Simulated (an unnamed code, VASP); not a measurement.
## One calculation of AlGa3N4, two programs

```
CELL_PARAMETERS angstrom
4.42697 0.00000 0.00000
0.00000 4.42697 0.00000
0.00000 0.00000 4.42697
ATOMIC_POSITIONS crystal
Al 0.00000 0.00000 0.00000
Ga 0.50000 0.50000 0.00000
Ga 0.50000 0.00000 0.50000
Ga 0.00000 0.50000 0.50000
N 0.75482 0.75482 0.24518
N 0.75482 0.24518 0.75482
N 0.24518 0.75482 0.75482
N 0.24518 0.24518 0.24518
```

Alike in both runs: task relaxation of cell and atoms; functional LDA; k mesh 6 × 6 × 6; no spin polarisation.

|  | VASP | unnamed code |
| --- | --- | --- |
| version | VASP 6.6.1 | unnamed code |
| potentials or method | VASP PAW LDA potentials, release 64 (Al, Ga_d, N) | scalar-relativistic, plane waves, PAW |
| plane-wave cutoff (eV) | 600 | 420 |
| occupations | gaussian, width 0.01 eV | fixed |
| valence electrons in the cell | 62 | 62 |

```tsv
	VASP	unnamed code	unnamed code less VASP
gap on the k mesh at the Fermi level, each at its own relaxed structure (eV)	2.54	2.56	+0.016
relaxed volume (Å³/atom)	10.89	10.85	-0.047
relaxed cell length with the largest relative difference (Å)	4.433	4.427	-0.0063
```

LDA gaps usually lie below the measured ones, often by a third to a half.
